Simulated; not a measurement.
Runs of the program on InSe. It takes space group R3m (No. 160, trigonal). Conventional cell: a = 4.000 Å, b = 4.000 Å, c = 25.320 Å, α = 90.00°, β = 90.00°, γ = 120.00°. Around In (site symmetry 3m) lie 3 Se at 2.63 Å and 1 In at 2.82 Å. Around In (site symmetry 3m) lie 3 Se at 2.64 Å and 1 In at 2.82 Å. Se (site symmetry 3m) has 3 In at 2.63 Å as nearest neighbours. Se (site symmetry 3m) has 3 In at 2.64 Å as nearest neighbours.

```csv
level,cell,target pressure (GPa),gap on the mesh (eV),pressure (GPa),relaxed volume (Å³/atom),largest force (eV/Å)
PBEsol,relaxed to 5 GPa,5,(d),5.0,-,-
PBEsol,relaxed to 2 GPa,2,(a),2.0,-,0.01
PBEsol,relaxed to 30 GPa,30,0.02,30.0,-,-
PBEsol,relaxed,-,(b),0.0,29.33,-
PBEsol,relaxed to 20 GPa,20,0.36,20.0,-,-
PBE,relaxed,-,0.74,0.0,33.45,-
RPBE,relaxed,-,(c),0.0,39.10,0.01
PBEsol,relaxed to 10 GPa,10,0.69,10.0,-,-
```

Alike in all rows: task relaxation of cell and atoms; potentials or basis built-in PAW; no spin polarisation; k mesh 8 × 8 × 8; cutoff (eV) 420; smearing fermi-dirac 0.05 eV.

Q: Fill in the values left out.

A: (a) 0.35; (b) 0.37; (c) 1.06; (d) 0.58.

Caveats: the plane-wave basis is chosen anew once the cell has moved, so the energies of steps on either side of that aren't comparable; spin-orbit coupling is left out, which moves the levels of the heavy elements; the PAW data sets come from PBE, with cores solved anew for the run's functional, which leaves a small shift of forces and pressure (some runs); the volume moved by over 15 % (some runs).

A k mesh can miss the band edges, and the runs leave out spin-orbit coupling on In, Se.

Wall time of the runs with 4 atoms in the input: PBEsol cell relaxation (6 runs), 1.7 to 2.5 min each; PBE cell relaxation, 3.1 min; RPBE cell relaxation, 5.3 min. They ran on 2 threads of AMD EPYC 7R43 (Zen 3). Launch command: `dft run input.yaml --threads 2 --pin off --max-ram 5632MiB --backend cpu --events-out ev --progress --plain --runs-dir out`. Each time covers all that its run computed. The hosts were shared with other jobs. The program was a development build.
